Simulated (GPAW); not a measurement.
**Sn2Pt in GPAW: convergence with k mesh**

Input of the first run (k mesh 2 × 2 × 2); the others differ in this setting and in those tied to it:

File run.py:

```python
import json
import numpy as np
import spglib
from ase import Atoms
from ase.dft.bandgap import bandgap
from ase.io import read, write
from ase.units import GPa
from gpaw import GPAW, PW

atoms = read('Sn2Pt.cif')
cell, positions, numbers = spglib.find_primitive(
    (atoms.cell[:], atoms.get_scaled_positions(), atoms.numbers), symprec=1e-4)
atoms = Atoms(numbers, cell=cell, scaled_positions=positions, pbc=True)

calc = GPAW(mode=PW(450),
            xc='LDA',
            kpts={'size': (2, 2, 2), 'gamma': True},
            occupations={'name': 'fermi-dirac', 'width': 0.05},
            setups={'Pt': '10'},
            nbands=-14,
            convergence={'density': 1e-05, 'energy': 1e-05},
            maxiter=150,
            txt='gpaw.txt')
atoms.calc = calc
energy = atoms.get_potential_energy()
forces = atoms.get_forces()
stress = atoms.get_stress()
calc.write('gs.gpw')
write('result.traj', atoms)
print(f'Energy: {energy:.6f} eV')
print('Forces (eV/A):')
print(forces.round(4))
print('Stress (GPa):', (stress / GPa).round(3))
print('Fermi level:', round(calc.get_fermi_level(), 4), 'eV')
print(f'Gap: {bandgap(calc)[0]:.4f} eV, direct: {bandgap(calc, direct=True)[0]:.4f} eV')

size = (4, 4, 4)
dense = calc.fixed_density(kpts={'size': size, 'gamma': True}, update_fermi_level=True,
                           convergence={'bands': 'CBM+2.0', 'eigenstates': 1e-7}, txt='dense.txt')
ef = dense.get_fermi_level()
index = np.round(dense.get_bz_k_points() * size).astype(int) % size
recip = 2 * np.pi * atoms.cell.reciprocal()
sheets = []
for s, e_kn in enumerate(dense.eigenvalues()):
    for n in range(e_kn.shape[1] - 2):
        if e_kn[:, n].min() < ef < e_kn[:, n].max():
            e = np.empty(size)
            e[tuple(index.T)] = e_kn[dense.get_bz_to_ibz_map(), n] - ef
            de = np.array([(np.roll(e, -1, c) - np.roll(e, 1, c)) * size[c] / 2 for c in range(3)])
            v = np.linalg.norm(np.einsum('vc,cxyz->vxyz', np.linalg.inv(recip), de), axis=0)
            w = np.exp(-(e / 0.1)**2) / (0.1 * np.pi**0.5)
            sheets.append({'spin': s, 'band': n, 'filled': (e < 0).mean(), 'dos': w.mean(), 'bottom': e.min(), 'top': e.max(),
                           'velocity': (w * v).sum() / w.sum() * 1.519267e5, 'slice': e[:, :, 0].round(3).tolist()})
            print(f'spin {s} band {n}: filled share {sheets[-1]["filled"]:.3f}, from {e.min():.3f} to {e.max():.3f} eV,',
                  f'{w.mean():.3f} states/eV, mean velocity {sheets[-1]["velocity"]:.3e} m/s')
print('Fermi level on the dense mesh:', round(ef, 4), 'eV,', len(sheets), 'sheets')
json.dump({'ef': ef, 'sheets': sheets}, open('fermi.json', 'w'))
```

The input Sn2Pt.cif:

```cif
data_Sn2Pt
_cell_length_a 6.42500000
_cell_length_b 6.42500000
_cell_length_c 6.42500000
_cell_angle_alpha 90.00000000
_cell_angle_beta 90.00000000
_cell_angle_gamma 90.00000000
_space_group_name_H-M_alt 'Fm-3m'
_space_group_name_Hall '-F 4 2 3'
_space_group_IT_number 225
loop_
_space_group_symop_operation_xyz
'x,y,z'
'-x,-y,-z'
'-y,x,z'
'y,-x,-z'
'-x,-y,z'
'x,y,-z'
'y,-x,z'
'-y,x,-z'
'x,-y,-z'
'-x,y,z'
'-y,-x,-z'
'y,x,z'
'-x,y,-z'
'x,-y,z'
'y,x,-z'
'-y,-x,z'
'z,x,y'
'-z,-x,-y'
'z,-y,x'
'-z,y,-x'
'z,-x,-y'
'-z,x,y'
'z,y,-x'
'-z,-y,x'
'-z,x,-y'
'z,-x,y'
'-z,-y,-x'
'z,y,x'
'-z,-x,y'
'z,x,-y'
'-z,y,x'
'z,-y,-x'
'y,z,x'
'-y,-z,-x'
'x,z,-y'
'-x,-z,y'
'-y,z,-x'
'y,-z,x'
'-x,z,y'
'x,-z,-y'
'-y,-z,x'
'y,z,-x'
'-x,-z,-y'
'x,z,y'
'y,-z,-x'
'-y,z,x'
'x,-z,y'
'-x,z,-y'
'x,y+1/2,z+1/2'
'-x,-y+1/2,-z+1/2'
'-y,x+1/2,z+1/2'
'y,-x+1/2,-z+1/2'
'-x,-y+1/2,z+1/2'
'x,y+1/2,-z+1/2'
'y,-x+1/2,z+1/2'
'-y,x+1/2,-z+1/2'
'x,-y+1/2,-z+1/2'
'-x,y+1/2,z+1/2'
'-y,-x+1/2,-z+1/2'
[... 41 lines left out ...]
'-x+1/2,-y,z+1/2'
'x+1/2,y,-z+1/2'
'y+1/2,-x,z+1/2'
'-y+1/2,x,-z+1/2'
'x+1/2,-y,-z+1/2'
'-x+1/2,y,z+1/2'
'-y+1/2,-x,-z+1/2'
'y+1/2,x,z+1/2'
'-x+1/2,y,-z+1/2'
'x+1/2,-y,z+1/2'
'y+1/2,x,-z+1/2'
'-y+1/2,-x,z+1/2'
'z+1/2,x,y+1/2'
'-z+1/2,-x,-y+1/2'
'z+1/2,-y,x+1/2'
'-z+1/2,y,-x+1/2'
'z+1/2,-x,-y+1/2'
'-z+1/2,x,y+1/2'
'z+1/2,y,-x+1/2'
'-z+1/2,-y,x+1/2'
'-z+1/2,x,-y+1/2'
'z+1/2,-x,y+1/2'
'-z+1/2,-y,-x+1/2'
'z+1/2,y,x+1/2'
'-z+1/2,-x,y+1/2'
'z+1/2,x,-y+1/2'
'-z+1/2,y,x+1/2'
'z+1/2,-y,-x+1/2'
'y+1/2,z,x+1/2'
'-y+1/2,-z,-x+1/2'
'x+1/2,z,-y+1/2'
'-x+1/2,-z,y+1/2'
'-y+1/2,z,-x+1/2'
'y+1/2,-z,x+1/2'
'-x+1/2,z,y+1/2'
'x+1/2,-z,-y+1/2'
'-y+1/2,-z,x+1/2'
'y+1/2,z,-x+1/2'
'-x+1/2,-z,-y+1/2'
'x+1/2,z,y+1/2'
'y+1/2,-z,-x+1/2'
'-y+1/2,z,x+1/2'
'x+1/2,-z,y+1/2'
'-x+1/2,z,-y+1/2'
'x+1/2,y+1/2,z'
'-x+1/2,-y+1/2,-z'
'-y+1/2,x+1/2,z'
'y+1/2,-x+1/2,-z'
'-x+1/2,-y+1/2,z'
'x+1/2,y+1/2,-z'
'y+1/2,-x+1/2,z'
'-y+1/2,x+1/2,-z'
'x+1/2,-y+1/2,-z'
'-x+1/2,y+1/2,z'
'-y+1/2,-x+1/2,-z'
'y+1/2,x+1/2,z'
'-x+1/2,y+1/2,-z'
'x+1/2,-y+1/2,z'
'y+1/2,x+1/2,-z'
'-y+1/2,-x+1/2,z'
'z+1/2,x+1/2,y'
'-z+1/2,-x+1/2,-y'
'z+1/2,-y+1/2,x'
'-z+1/2,y+1/2,-x'
'z+1/2,-x+1/2,-y'
'-z+1/2,x+1/2,y'
'z+1/2,y+1/2,-x'
'-z+1/2,-y+1/2,x'
'-z+1/2,x+1/2,-y'
'z+1/2,-x+1/2,y'
'-z+1/2,-y+1/2,-x'
'z+1/2,y+1/2,x'
'-z+1/2,-x+1/2,y'
'z+1/2,x+1/2,-y'
'-z+1/2,y+1/2,x'
'z+1/2,-y+1/2,-x'
'y+1/2,z+1/2,x'
'-y+1/2,-z+1/2,-x'
'x+1/2,z+1/2,-y'
'-x+1/2,-z+1/2,y'
'-y+1/2,z+1/2,-x'
'y+1/2,-z+1/2,x'
'-x+1/2,z+1/2,y'
'x+1/2,-z+1/2,-y'
'-y+1/2,-z+1/2,x'
'y+1/2,z+1/2,-x'
'-x+1/2,-z+1/2,-y'
'x+1/2,z+1/2,y'
'y+1/2,-z+1/2,-x'
'-y+1/2,z+1/2,x'
'x+1/2,-z+1/2,y'
'-x+1/2,z+1/2,-y'
loop_
_atom_site_label
_atom_site_type_symbol
_atom_site_symmetry_multiplicity
_atom_site_Wyckoff_symbol
_atom_site_fract_x
_atom_site_fract_y
_atom_site_fract_z
_atom_site_occupancy
Pt1 Pt 4 a 0.0000000000 0.0000000000 0.0000000000 1
Sn1 Sn 8 c 0.2500000000 0.2500000000 0.7500000000 1
```

Potentials or basis: the program's PAW data sets (release 1.2.1) made for this functional, other valence, pw.

Command:

```sh
$ OMP_NUM_THREADS=1 python run.py
```

Hardware: 1 thread of Arm Neoverse V2, on a shared host.

| k mesh | energy less the tightest run, at zero smearing (meV/atom) | pressure (GPa) | SCF cycles | CPU time (s) | peak memory (GiB) |
| --- | --- | --- | --- | --- | --- |
| 2 × 2 × 2 | 303.31 | -2.58 | 10 | 9.7 | 0.18 |
| 3 × 3 × 3 | 137.83 | -0.26 | 10 | 15 | 0.19 |
| 4 × 4 × 4 | 9.21 | -3.12 | 10 | 18 | 0.2 |
| 5 × 5 × 5 | 16.05 | -3.47 | 10 | 27 | 0.21 |
| 6 × 6 × 6 | 23.35 | -2.75 | 10 | 43 | 0.24 |
| 7 × 7 × 7 | 7.99 | -2.87 | 10 | 60 | 0.27 |
| 8 × 8 × 8 | 0.00 | -3.10 | 10 | 68 | 0.28 |

Not settled before the last step: the energy (to 1 meV/atom), the pressure (to 0.1 GPa). Meshes of other sizes hit other points, so gaps and Fermi surfaces needn't settle smoothly. The tightest run that finished is the yardstick and may itself not be fully converged.

Caveat, for the tightest run too: the cutoff is short for stress and forces, so pressures can be off by a GPa or more. The run has no spin-orbit coupling, so splittings on Pt are missing.
